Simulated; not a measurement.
**TiTe: the effect of Hubbard term**

TiTe:

```xyz
4
Lattice="3.8420 0.0000 0.0000 -1.9210 3.3273 0.0000 0.0000 0.0000 6.4030" Properties=species:S:1:pos:R:3 pbc="T T T"
Te    1.9210    1.1091    4.8022
Te    0.0000    2.2182    1.6007
Ti    0.0000    0.0000    3.2015
Ti    0.0000    0.0000    0.0000
```

Alike in all runs:

- Program: an electronic-structure code
- Task: projected density of states
- Functional: PBEsol
- Potentials or basis: built-in PAW
- Cutoff: 420 eV (not typed: the program's choice for these potentials)
- k mesh: 8 × 8 × 4
- Occupations: fermi-dirac, width 0.05 eV
- Spin: no spin polarisation
- Hubbard projectors: ortho-atomic (the default)
- Double counting: fll (the default)

```tsv
Hubbard term	pressure (GPa)
none	3.4
Ti d U = 1 eV	4.3
Ti d U = 2 eV	5.2
Ti d U = 3 eV	6.2
Ti d U = 4 eV	?
```

Question: What does the run with Hubbard term Ti d U = 4 eV give?

Answer: Pressure 7.5 GPa.

Worked out: A straight line through the other rows of the pressure, of slope 0.93 GPa per eV, extrapolates to 7.1 GPa, against the run's 7.5.

Caveats: the PAW data sets come from PBE, with cores solved anew for the run's functional, which leaves a small shift of forces and pressure; the density of states is complete only up to the lowest level of the last band computed; U without spin polarisation on a metal has little footing (some runs); the U is typed as a test and isn't derived for this compound (some runs).

Run times: 5 timed runs behind this (inputs of 4 atoms) took 6.5 to 9.7 s of wall time each (median 8.6 s), on 2 threads of Intel Xeon Platinum 8259CL (Skylake/Cascade Lake). Launch command: `dft run input.yaml --threads 2 --pin off --max-ram 5632MiB --backend cpu --events-out ev --progress --plain --runs-dir out`. The hosts were shared with other jobs. The program was a development build.
